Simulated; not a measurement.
## Cs₂SnH₆O₁₂ — 119Sn Mössbauer parameters

Cell: a measured structure from the Crystallography Open Database (COD) whose atoms were relaxed with PBE, the cell held.

```cif
data_Cs2SnH6O12
_symmetry_space_group_name_H-M 'P-3'
_symmetry_Int_Tables_number 147
_cell_length_a 7.5575
_cell_length_b 7.5575
_cell_length_c 5.1050
_cell_angle_alpha 90.000
_cell_angle_beta 90.000
_cell_angle_gamma 120.000
loop_
_atom_site_label
_atom_site_type_symbol
_atom_site_symmetry_multiplicity
_atom_site_Wyckoff_symbol
_atom_site_fract_x
_atom_site_fract_y
_atom_site_fract_z
Cs Cs 2 d 0.6667 0.3333 0.6118
Sn Sn 1 b 0.0000 0.0000 0.5000
H H 6 g 0.2978 0.0270 0.9995
O10 O 6 g 0.2635 0.1881 0.2705
O16 O 6 g 0.3628 0.0754 0.1785
```

One atom of each set is listed.

Method: Kohn–Sham DFT, PBE, plane waves and PAW, scalar-relativistic, 420 eV cutoff, Γ-centred 4×4×5 k-points, Fermi–Dirac smearing 0.05 eV.

Isomer shifts (against SnO₂) follow from the electron density at the nucleus, δ = α(ρ − ρ₀), with α = 0.099 mm s⁻¹ a₀³ and ρ₀ = 183191.44 a₀⁻³ from a line fitted to 8 measured compounds at this level of theory (rms miss 0.12 mm/s). ΔE_Q = ½eQV_zz(1 + η²/3)^½ with Q = -0.132 b for the 23.9 keV state.

(1) Where do the absorption lines lie?

## Answers

(1) Sn (1 atom a cell): δ = 0.71, |ΔE_Q| = 0.09 mm/s, a doublet too narrow to resolve, seen as one line at 0.71 mm/s.

Without spin–orbit coupling (the program notes it for Sn) the gradients can shift by some per cent, and by up to a factor of two, as the program warns.

The relaxation (7 steps) took 31 s of wall time (1.7 min of CPU time) and 1 GiB at its peak, on 4 threads of Intel Xeon Platinum 8488C (Sapphire Rapids) (x86_64; 16 cores open to the job, memory cap 8.0 GiB, no GPU), a shared host with a load of 0.3 a core.
